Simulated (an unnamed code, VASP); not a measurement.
TiSi in VASP and in the unnamed code

Contents of INCAR:

```
SYSTEM = TiSi
PREC     = Accurate       ! precision mode
ENCUT    = 520            ! plane-wave cutoff, eV
EDIFF    = 1E-7           ! SCF threshold, eV
ISMEAR   = -1             ! smearing method
SIGMA    = 0.05           ! smearing width, eV
LREAL    = .False.        ! projectors in reciprocal space
LASPH    = .True.         ! aspherical terms in the spheres
NELM     = 100            ! most SCF steps
ALGO     = Normal         ! electronic algorithm
ISIF     = 2              ! what is computed and relaxed
LWAVE    = .False.        ! write WAVECAR
LCHARG   = .False.        ! write CHGCAR
GGA      = PE             ! functional
NBANDS   = 15             ! bands
```

Contents of KPOINTS:

```
regular mesh
0
Gamma
  7 10 10
  0 0 0
```

Contents of POSCAR:

```
TiSi
1.0
    3.8241083359      0.0000000000      0.0000000000
    0.0000000000      1.8186622295      2.1536501613
    0.0000000000     -1.8186622295      2.1536501613
Ti Si
1 1
Direct
    0.0000000000      0.0448360000      0.0448360000
    0.5000000000      0.5566640000      0.5566640000
```

Contents of input.yaml:

```yaml
crystal:
  lattice:
    - [3.8241083359, 0.0, 0.0]
    - [0.0, 1.8186622295, 2.1536501613]
    - [0.0, -1.8186622295, 2.1536501613]
  atoms:
    - { symbol: Ti, position: [0.0, 0.044836, 0.044836] }
    - { symbol: Si, position: [0.5, 0.556664, 0.556664] }
hamiltonian:
  xc: pbe
  pseudopotentials: { kind: paw }
kpoints:
  mp_grid: { grid: [7, 10, 10] }
scf:
  occupations: { method: fermi_dirac, width: 0.05 }
output:
  forces: true
  stress: true
  eigenvalues: true
```

Change from the starting cell: volume scaled by 1.02.

Alike in both runs: task single point; functional PBE; k mesh 7 × 10 × 10; occupations fermi-dirac, width 0.05 eV; no spin polarisation.

```csv
,VASP,unnamed code
version,VASP 6.6.1,unnamed code
potentials or method,"VASP PAW PBE potentials, release 64 (Ti_sv, Si)",unnamed-code PAW
plane-wave cutoff (eV),520,420
valence electrons in the cell,16,16
```

VASP gave:

* gap on the k mesh at the Fermi level (eV): none
* pressure (GPa): -2.8
* largest component of the traceless stress (GPa): 0.58
* rms of the force components (eV/Å): 0.022

Q: Estimate the unnamed code's values.

A: gap on the k mesh at the Fermi level (eV): none; pressure (GPa): -2.7; largest component of the traceless stress (GPa): 0.55; rms of the force components (eV/Å): 0.022.

Atom by atom the forces differ by 0.000 eV/Å (rms over components). A gap of «none» marks a metal or a gap that the smearing closes. The functional is the same, so the differences come from potentials, cutoffs and numerics.

Run times:

|  | VASP | unnamed code |
| --- | --- | --- |
| wall time | not given | 1.8 s |
| run on | 1 core | 2 threads |
| processor | Intel Xeon 6975P-C (Granite Rapids) | Arm Neoverse V2 |
| launch command | `mpirun -np 1 vasp_std > vasp.out` | `dft run input.yaml --threads 2 --pin off --max-ram 5120MiB --backend cpu --events-out ev --progress --plain --runs-dir out` |

Each run was timed once on a host shared with other jobs, which can slow it. A run may also have computed things that aren't shown. The unnamed code was a development build.
